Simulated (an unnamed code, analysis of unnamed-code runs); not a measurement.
**Reproducing a measured zero-phonon line: NV- centre in diamond**

Subject: NV- centre in diamond. Wanted: its zero-phonon line, in one set-up (PBE, 64-site cell, PBE lattice, 420 eV, k: the zone centre alone, symmetric start). The model is a cell of 64 host atoms with 1 site emptied and N put on another atom's site. The excitation energy is a difference of total energies with one electron moved up within one spin channel. Another start tests whether the structure found is the lowest.

**The experiment.** Zero-phonon line: 1.945 eV, by low-temperature optical absorption and emission (“NV- - N+ pair centre in 1b diamond”, 2018, arxiv:1807.08889). The runs below try to reproduce this.

Main program and level: unnamed code; plane-wave PAW DFT, PBE; relaxation of all atoms of a defect supercell.

## Step 1: Starting point

The cell holds 63 atoms: 62 C and 1 N. Cell: a = 7.143 Å, b = 7.143 Å, c = 7.143 Å, α = 90.0°, β = 90.0°, γ = 90.0°. It derives from C (space group Fd-3m). Nearest the centre at fractional (0.375, 0.375, 0.375): N4 at 1.55 Å, C26 at 1.55 Å, C41 at 1.55 Å, C48 at 1.55 Å, C13 at 2.53 Å, C14 at 2.53 Å, C6 at 2.53 Å, C7 at 2.53 Å. The cell carries charge −1.

The host's primitive cell comes from a first run (plane-wave PAW DFT, PBE; relaxation of the host's cell and atoms): vectors of 2.525, 2.525 and 2.525 Å. That is 5.69 Å³ an atom, 0.4 % over the diffraction cell's volume. The supercell is built on it.

## Step 2: Relaxation, charge −1

Every later number rests on the structure around the defect, so the atoms are relaxed at the host's lattice first.

The input, relax/input.yaml:

```yaml
relax:
  f_tol: 0.02
  max_steps: 80
  escape_saddle: false
crystal:
  lattice:
    - [7.14316351, 0.0, 0.0]
    - [0.0, 7.14316351, 0.0]
    - [0.0, 0.0, 7.14316351]
  atoms:
    - { symbol: C, position: [0.0, 0.0, 0.25] }
    - { symbol: C, position: [0.0, 0.25, 0.0] }
    - { symbol: C, position: [0.25, 0.0, 0.0] }
    - { symbol: "N", position: [0.25, 0.25, 0.25] }
    - { symbol: C, position: [0.125, 0.125, 0.375] }
    - { symbol: C, position: [0.125, 0.375, 0.125] }
    - { symbol: C, position: [0.375, 0.125, 0.125] }
    - { symbol: C, position: [0.0, 0.0, 0.75] }
    - { symbol: C, position: [0.0, 0.25, 0.5] }
    - { symbol: C, position: [0.25, 0.0, 0.5] }
    - { symbol: C, position: [0.25, 0.25, 0.75] }
    - { symbol: C, position: [0.125, 0.125, 0.875] }
    - { symbol: C, position: [0.125, 0.375, 0.625] }
    - { symbol: C, position: [0.375, 0.125, 0.625] }
    - { symbol: C, position: [0.375, 0.375, 0.875] }
    - { symbol: C, position: [0.0, 0.5, 0.25] }
    - { symbol: C, position: [0.0, 0.75, 0.0] }
    - { symbol: C, position: [0.25, 0.5, 0.0] }
    - { symbol: C, position: [0.25, 0.75, 0.25] }
    - { symbol: C, position: [0.125, 0.625, 0.375] }
    - { symbol: C, position: [0.125, 0.875, 0.125] }
    - { symbol: C, position: [0.375, 0.625, 0.125] }
    - { symbol: C, position: [0.375, 0.875, 0.375] }
    - { symbol: C, position: [0.0, 0.5, 0.75] }
    - { symbol: C, position: [0.0, 0.75, 0.5] }
    - { symbol: C, position: [0.25, 0.5, 0.5] }
    - { symbol: C, position: [0.25, 0.75, 0.75] }
    - { symbol: C, position: [0.125, 0.625, 0.875] }
    - { symbol: C, position: [0.125, 0.875, 0.625] }
    - { symbol: C, position: [0.375, 0.625, 0.625] }
    - { symbol: C, position: [0.375, 0.875, 0.875] }
    - { symbol: C, position: [0.5, 0.0, 0.25] }
    - { symbol: C, position: [0.5, 0.25, 0.0] }
    - { symbol: C, position: [0.75, 0.0, 0.0] }
    - { symbol: C, position: [0.75, 0.25, 0.25] }
    - { symbol: C, position: [0.625, 0.125, 0.375] }
    - { symbol: C, position: [0.625, 0.375, 0.125] }
    - { symbol: C, position: [0.875, 0.125, 0.125] }
    - { symbol: C, position: [0.875, 0.375, 0.375] }
    - { symbol: C, position: [0.5, 0.0, 0.75] }
    - { symbol: C, position: [0.5, 0.25, 0.5] }
    - { symbol: C, position: [0.75, 0.0, 0.5] }
    - { symbol: C, position: [0.75, 0.25, 0.75] }
    - { symbol: C, position: [0.625, 0.125, 0.875] }
    - { symbol: C, position: [0.625, 0.375, 0.625] }
    - { symbol: C, position: [0.875, 0.125, 0.625] }
    - { symbol: C, position: [0.875, 0.375, 0.875] }
    - { symbol: C, position: [0.5, 0.5, 0.25] }
    - { symbol: C, position: [0.5, 0.75, 0.0] }
    - { symbol: C, position: [0.75, 0.5, 0.0] }
    - { symbol: C, position: [0.75, 0.75, 0.25] }
    - { symbol: C, position: [0.625, 0.625, 0.375] }
    - { symbol: C, position: [0.625, 0.875, 0.125] }
    - { symbol: C, position: [0.875, 0.625, 0.125] }
    - { symbol: C, position: [0.875, 0.875, 0.375] }
    - { symbol: C, position: [0.5, 0.5, 0.75] }
    - { symbol: C, position: [0.5, 0.75, 0.5] }
    - { symbol: C, position: [0.75, 0.5, 0.5] }
    - { symbol: C, position: [0.75, 0.75, 0.75] }
    - { symbol: C, position: [0.625, 0.625, 0.875] }
    - { symbol: C, position: [0.625, 0.875, 0.625] }
    - { symbol: C, position: [0.875, 0.625, 0.625] }
    - { symbol: C, position: [0.875, 0.875, 0.875] }
total_charge: -1
basis:
  ecutwfc: 420
  xc_grid: 2
hamiltonian:
  xc: pbe
kpoints:
  mp_grid: { grid: [1, 1, 1] }
magnetization:
  spin_polarized: true
  initial_magnetization: 2
  spin_locking: { lock_magnetization: hard }
scf:
  occupations: { method: fermi_dirac, width: 0.01 }
  max_iter: 120
output:
  forces: true
checkpoint:
  write: "../relax.run"
  compress: false
  write_wavefunctions: true
  write_every: 100000
```

On the command line:

```sh
> dft run input.yaml --threads 2 --pin off --max-ram 3768MiB --backend cpu --events-out ev --progress --plain --runs-dir out
```

Numbers of over 12 decimals in the logs are rounded to 6 here.

Log:

```text
[... repeated set-up lines and file paths are left out, and long positions are rounded to six places ...]
Engine: dft, aarch64-unknown-linux-gnu
Pseudopotentials: kind: paw
Pseudopotential: C, paw, valence charge 4, recommended cutoff 420 eV (normal), C.paw
Pseudopotential: N, paw, valence charge 5, recommended cutoff 420 eV (normal), N.paw
Functional definition: PBE
  parameter kappa = 0.804
  parameter beta = 0.066725
  exchange = pbe_x(kappa = kappa, mu = beta*pi^2/3)
  correlation = pbe_c(beta = beta)
Crystal: 63 atoms, lattice volume = 364.478 Å³
Basis set: ecut = 420 eV, 7123 PW (Γ), exchange–correlation on 96×96×96 points (8 copies of the dense FFT grid, shifted against one another)
Bands: 191, of which v1, the nominal top of the filled ones, is band 127 counted from 1 (126 counted from 0)
Symmetry: 6 space group operations
Space group: R3m (ITA 160), of the structure as read, at distance tolerance 7.1e-5 Å
Magnetic group: BNS 160.65 (UNI 1295), of the structure as read, at distance tolerance 7.1e-5 Å
k-points: 1
Non-local potential: C, projectors of the file, l = 0: 2, l = 1: 2, l = 2: 1
Non-local potential: N, projectors of the file, l = 0: 2, l = 1: 2, l = 2: 1
PAW form: soft (Blöchl's): semilocal exchange-correlation on the pseudo side does not see the compensation charge
PAW one-centre angular grid: C, 110 points (default); XC on 64 Gauss nodes
PAW one-centre angular grid: N, 110 points (default); XC on 64 Gauss nodes
Initial density: superposition of atomic densities (chi_scale 0.1, normalization cell, long waves kept (reshape's long-wave potential 0.21 eV rms))
Starting moments: Σ|m| = 2 μB on 63 of 63 sites
Initial wavefunctions: pseudopotential atomic-orbital guess
Functional: x = pbe(κ = 0.804, μ = 0.219515), c = pbe(β = 0.066725)
SCF iter   1: F=—  HF=-15923.513643 eV  |F-HF|=—  |Δ(HF+E_count)|=         —  Δρ=7.23e-2 (↑7.23e-2 ↓7.06e-2)  dr2=5.24e1  dr2_m=6.52e-1  M=2.000 μB ∫|m|=2.003 μB  β_m=0.30  ethr=3.10e-3  ⟨swp⟩=6.0  Hψ=1728  notcnv=0  defer=37
preconditioner: auto → Resta (q_TF=auto, 2.569 Å⁻¹)  ε∞=4.3  [insulator: Δε(μ)=0.619 eV  Ē_g=17.105 eV  σ=0.010 eV  W_gap=1.00  n_scr=92 (ndim 8)  ℏωp=31.0 eV  f_vac=0.000  D(μ)=0.00/eV (n_scr^D=0)  ε∞_Penn≈4.3]
spin=Collinear: Resta preconditioning applied to the charge; magnetization (m = ρ↑ − ρ↓) channel mixes plain (no charge-response kernel on spin).
SCF iter   2: F=—  HF=-15915.985161 eV  |F-HF|=—  |Δ(HF+E_count)|=    7.53e0  Δρ=5.26e-2 (↑5.26e-2 ↓5.16e-2)  dr2=2.81e1  dr2_m=3.62e-1  M=2.000 μB ∫|m|=2.015 μB  β_m=0.65  ethr=3.10e-3  ⟨swp⟩=3.0  Hψ=713  notcnv=0  defer=109
SCF iter   3: F=—  HF=-15907.404239 eV  |F-HF|=—  |Δ(HF+E_count)|=    8.58e0  Δρ=4.25e-3 (↑4.25e-3 ↓4.17e-3)  dr2=1.29e-1  dr2_m=6.88e-4  M=2.000 μB ∫|m|=2.152 μB  β_m=0.76  ethr=3.10e-3  ⟨swp⟩=3.5  Hψ=568  notcnv=0  defer=109
SCF iter   4: F=—  HF=-15907.543690 eV  |F-HF|=—  |Δ(HF+E_count)|=   1.39e-1  Δρ=1.68e-3 (↑1.67e-3 ↓1.68e-3)  dr2=2.27e-2  dr2_m=1.11e-4  M=2.000 μB ∫|m|=2.177 μB  β_m=0.80  ethr=5.07e-5  ⟨swp⟩=2.0  Hψ=706  notcnv=0  defer=114
SCF iter   5: F=—  HF=-15907.559987 eV  |F-HF|=—  |Δ(HF+E_count)|=   1.63e-2  Δρ=5.11e-4 (↑5.07e-4 ↓5.11e-4)  dr2=2.72e-3  dr2_m=1.37e-5  M=2.000 μB ∫|m|=2.186 μB  β_m=0.74  ethr=8.94e-6  ⟨swp⟩=3.0  Hψ=550  notcnv=0  defer=114
SCF iter   6: F=—  HF=-15907.560539 eV  |F-HF|=—  |Δ(HF+E_count)|=   5.52e-4  Δρ=9.61e-5 (↑9.61e-5 ↓8.39e-5)  dr2=6.58e-5  dr2_m=2.53e-6  M=2.000 μB ∫|m|=2.190 μB  β_m=0.79  ethr=1.07e-6  ⟨swp⟩=2.5  Hψ=540  notcnv=0  defer=114
SCF iter   7: F=—  HF=-15907.560640 eV  |F-HF|=—  |Δ(HF+E_count)|=   1.01e-4  Δρ=3.22e-5 (↑2.58e-5 ↓3.22e-5)  dr2=5.25e-6  dr2_m=3.40e-7  M=2.000 μB ∫|m|=2.191 μB  β_m=0.83  ethr=3.94e-9  ⟨swp⟩=4.0  Hψ=954  notcnv=0
SCF iter   8: F=-15907.560648 eV  HF=-15907.560648 eV  |F-HF|=4.02e-8  |Δ(HF+E_count)|=   7.79e-6  Δρ=7.28e-6 (↑7.28e-6 ↓4.86e-6)  dr2=3.34e-7  dr2_m=3.15e-8  M=2.000 μB ∫|m|=2.192 μB  ethr=2.07e-9  ⟨swp⟩=3.0  Hψ=898  notcnv=0
SCF 1 converged in 8 iterations: F = -15907.560648 eV  dr2 = 3.34e-7
  greatest PAW one-centre occupation: 0.792 electrons in one spin orbital (limit 2), on the N atom at site 3 (counted from 0), in its partial waves of l = 0
relax step   1: F+E_penalty+E_count = -15907.56064788 eV  Δ(F+E_penalty+E_count) = +0.000e0 eV  max|allowed force component| = 1.868e0 eV/Å  Δτ_max = 0.0000 Å  (8 SCF iters, dr2 threshold 1.00e-5 eV, accepted)
[... the SCF cycles and remarks between the steps are left out from here to the last step ...]
relax step   2: F+E_penalty+E_count = -15908.31737764 eV  Δ(F+E_penalty+E_count) = -7.567e-1 eV  max|allowed force component| = 9.059e-1 eV/Å  Δτ_max = 0.1270 Å  (6 SCF iters, dr2 threshold 1.00e-4 eV, accepted)
relax step   3: F+E_penalty+E_count = -15908.54157641 eV  Δ(F+E_penalty+E_count) = -2.242e-1 eV  max|allowed force component| = 1.993e-1 eV/Å  Δτ_max = 0.0342 Å  (5 SCF iters, dr2 threshold 5.13e-5 eV, accepted)
relax step   4: F+E_penalty+E_count = -15908.55127884 eV  Δ(F+E_penalty+E_count) = -9.702e-3 eV  max|allowed force component| = 3.242e-2 eV/Å  Δτ_max = 0.0059 Å  (5 SCF iters, dr2 threshold 2.48e-6 eV, accepted)
SCF iter   1: F=—  HF=-15908.551692 eV  |F-HF|=—  |Δ(HF+E_count)|=         —  Δρ=1.81e-4 (↑1.81e-4 ↓1.50e-4)  dr2=2.04e-4  dr2_m=2.60e-5  M=2.000 μB ∫|m|=2.257 μB  β_m=0.30  ethr=9.51e-7  ⟨swp⟩=4.5  Hψ=885  notcnv=0  defer=109
SCF iter   2: F=—  HF=-15908.551674 eV  |F-HF|=—  |Δ(HF+E_count)|=   1.79e-5  Δρ=1.26e-4 (↑1.26e-4 ↓1.03e-4)  dr2=8.61e-5  dr2_m=1.37e-5  M=2.000 μB ∫|m|=2.257 μB  β_m=0.60  ethr=8.03e-8  ⟨swp⟩=2.0  Hψ=446  notcnv=0  defer=109
SCF iter   3: F=—  HF=-15908.551648 eV  |F-HF|=—  |Δ(HF+E_count)|=   2.61e-5  Δρ=1.62e-5 (↑1.62e-5 ↓1.38e-5)  dr2=1.21e-6  dr2_m=3.05e-7  M=2.000 μB ∫|m|=2.257 μB  β_m=0.66  ethr=3.39e-8  ⟨swp⟩=2.5  Hψ=494  notcnv=0  defer=109
SCF iter   4: F=—  HF=-15908.551649 eV  |F-HF|=—  |Δ(HF+E_count)|=   4.94e-7  Δρ=4.30e-6 (↑4.30e-6 ↓4.14e-6)  dr2=1.36e-7  dr2_m=1.73e-8  M=2.000 μB ∫|m|=2.257 μB  β_m=0.73  ethr=3.94e-11  ⟨swp⟩=5.0  Hψ=1163  notcnv=0
SCF iter   5: F=-15908.551649 eV  HF=-15908.551649 eV  |F-HF|=1.72e-9  |Δ(HF+E_count)|=   5.08e-8  Δρ=1.13e-6 (↑1.05e-6 ↓1.13e-6)  dr2=1.03e-8  dr2_m=7.67e-10  M=2.000 μB ∫|m|=2.257 μB  ethr=3.94e-11  ⟨swp⟩=4.0  Hψ=909  notcnv=0
SCF 5 converged in 5 iterations: F = -15908.551649 eV  dr2 = 1.03e-8
relax step   5: F+E_penalty+E_count = -15908.55164881 eV  Δ(F+E_penalty+E_count) = -3.700e-4 eV  max|allowed force component| = 4.433e-3 eV/Å  Δτ_max = 0.0024 Å  (5 SCF iters, accepted)
NSCF: frozen V_eff on 1 k-points
the band table was solved once a step of the walk had ended and its energy, with any forces and stress, was formed, with the checks that follow a solve (1981 applications of the Hamiltonian). They found nothing against the state; [...]
SCF converged after 5 iterations
Magnetization: 2.0000 μB (128.0000 up, 126.0000 down)
Absolute magnetization: 2.2576 μB (∫|ρ↑−ρ↓|, with the PAW one-centre terms)
Spin contamination: 0.0091 ħ² per cell (⟨S²⟩ above its minimum at these occupations)
Per-site moments (μB) at R_I (Å): [(0.00333983, 0.632876), (0.00333983, 0.632876), (0.00333983, 0.632876), [... 60 left out ...]
Free energy (F): -15908.551649 eV
Harris-Foulkes:  -15908.551649 eV  (|F-HF|=1.72e-9)
Internal energy: -15908.551649 eV  (E = F + TS)
E sigma→0 (E₀):  -15908.551649 eV
Fermi energy:    15.333985 (↑ 16.003391, ↓ 15.012220) eV
--- Per-component energies (eV) ---
  E_band       = 1032.789847
  E_kinetic    = 5888.469585
  E_local      = -4225.374329  (includes V_loc(G=0)·N_el)
  E_nonlocal   = 1700.537313
  E_hartree    = 970.298556
  E_xc         = -3087.279983
  E_vxc        = -3834.706116  (∫ρ·V_xc dr)
  E_paw        = -6282.706700  (= ΣΔE_a)
  E_vpaw       = -436.733592  (= ΣTr[D̂ρ^β])
  E_aug_tail   = 0.000673  (compensation charges beyond the density's cutoff)
  E_ewald      = -10872.496764
  E_smearing   = -0.000000  (= −TS)
  E_closure    = -0.000000  (closes the sum)
  E_deformation_potential = -21.107691  (in the stress; not in F)
  Σ components = -15908.551649   (vs F -15908.551649, Δ=0.00e0)
--- Forces (eV/Å), atoms counted from 1 ---
  atom   1  C      0.00180233     0.00180233     0.00119521
  atom   2  C      0.00180233     0.00119521     0.00180233
  [... 1 atom left out ...]
  atom   4  N     -0.00263574    -0.00263574    -0.00263574
  atom   5  C      0.00114593     0.00114593    -0.00128611
  atom   6  C      0.00114593    -0.00128611     0.00114593
  atom   7  C     -0.00128611     0.00114593     0.00114593
  [... 5 atoms left out ...]
  atom  13  C     -0.00377904     0.00059202     0.00223707
  [... 2 atoms left out ...]
  atom  16  C      0.00423376    -0.00334216     0.00262871
  [... 5 atoms left out ...]
  atom  22  C      0.00059202     0.00223707    -0.00377904
  [... 3 atoms left out ...]
  atom  26  C      0.00229028    -0.00196381    -0.00196381
  [... 14 atoms left out ...]
  atom  41  C     -0.00196381     0.00229028    -0.00196381
  [... 6 atoms left out ...]
  atom  48  C     -0.00196381    -0.00196381     0.00229028
  [... 15 atoms left out ...]
  max |Σ_I F_I| component: 2.00e-5 eV/Å
--- Band table (eV) ---
  k-point 0 ↑: bands = ["-8.6151", "-7.0549", "-6.3180", "-6.3180", [... 183 left out ...] "23.5734", "23.5960", "23.6369", "23.6369"]
  k-point 0 ↓: bands = ["-8.5916", "-7.0406", "-6.2982", "-6.2982", [... 183 left out ...] "23.6014", "23.6423", "23.6860", "23.6860"]
--- Relaxed structure (5 steps of the walk, 5 accepted, 0 SCFs on fresh bases) ---
  F+E_penalty+E_count = -15908.55164881 eV   max|allowed force component| = 4.433e-3 eV/Å
  atoms:
    - { symbol: C, position: [-0.001559, -0.001559, 0.249672] }
    - { symbol: C, position: [-0.001559, 0.249672, -0.001559] }
    [... 1 atom left out ...]
    - { symbol: N, position: [0.237398, 0.237398, 0.237398] }
    - { symbol: C, position: [0.125182, 0.125182, 0.368867] }
    - { symbol: C, position: [0.125182, 0.368867, 0.125182] }
    - { symbol: C, position: [0.368867, 0.125182, 0.125182] }
    [... 5 atoms left out ...]
    - { symbol: C, position: [0.127573, 0.376648, 0.622983] }
    [... 2 atoms left out ...]
    - { symbol: C, position: [0.002200, 0.497595, 0.251424] }
    [... 5 atoms left out ...]
    - { symbol: C, position: [0.376648, 0.622983, 0.127573] }
    [... 3 atoms left out ...]
    - { symbol: C, position: [0.242211, 0.510762, 0.510762] }
    [... 14 atoms left out ...]
    - { symbol: C, position: [0.510762, 0.242211, 0.510762] }
    [... 6 atoms left out ...]
    - { symbol: C, position: [0.510762, 0.510762, 0.242211] }
    [... 15 atoms left out ...]
```

Run time: 26 s. Hardware: 2 threads of Arm Neoverse V1, shared host; peak memory 0.69 GiB.

Relaxation path:

```tsv
step	energy less that of the first step (eV)	largest force component (eV/Å)
1	0.0000	1.8682
2	-0.7567	0.9059
3	-0.9809	0.1993
4	-0.9906	0.0324
5	-0.9910	0.0044
```

The run keeps the 6 symmetry operations that it works with, so distortions that break them were not tested.

The atoms that moved most (Å):

```tsv
atom	dx	dy	dz	length
N4	-0.090	-0.090	-0.090	0.156
C26	-0.056	0.077	0.077	0.122
C41	0.077	-0.056	0.077	0.122
C48	0.077	0.077	-0.056	0.122
C7	-0.044	0.001	0.001	0.044
C6	0.001	-0.044	0.001	0.044
C5	0.001	0.001	-0.044	0.044
C20	0.018	-0.014	0.012	0.026
```

Neighbours of the ideal centre at the end:

```tsv
atom	distance (Å)
C26	1.668
C48	1.668
C41	1.668
N4	1.702
C20	2.502
C22	2.502
C13	2.502
C14	2.502
C37	2.502
C36	2.502
C52	2.522
C45	2.522
C30	2.522
C5	2.524
C6	2.524
C7	2.524
```

This step gave:

| Quantity | Value |
| --- | --- |
| free energy | -15908.5516 eV |
| total moment | 2 μB |
| integral of the absolute spin density | 2.258 μB |
| spin contamination | 0.009115 |

The relaxation ends 16 meV an atom lower, with a largest force component of 0.0044 eV/Å.

(Continued in part 2 of 2.)

[Logs are printed without paths, hosts, clocks, repeated set-up lines and the standing remarks that a program may print on its own settings, such as how far it seeks lower states.]

[Hosts, paths, dates, database ids (printed as entryN), source tags and the programs' standing remarks are cut or masked in the printed files.]

[For some hosts the program warned that the k-mesh of the response run may be too coarse for force constants and the static dielectric constant; such warnings are not shown here.]
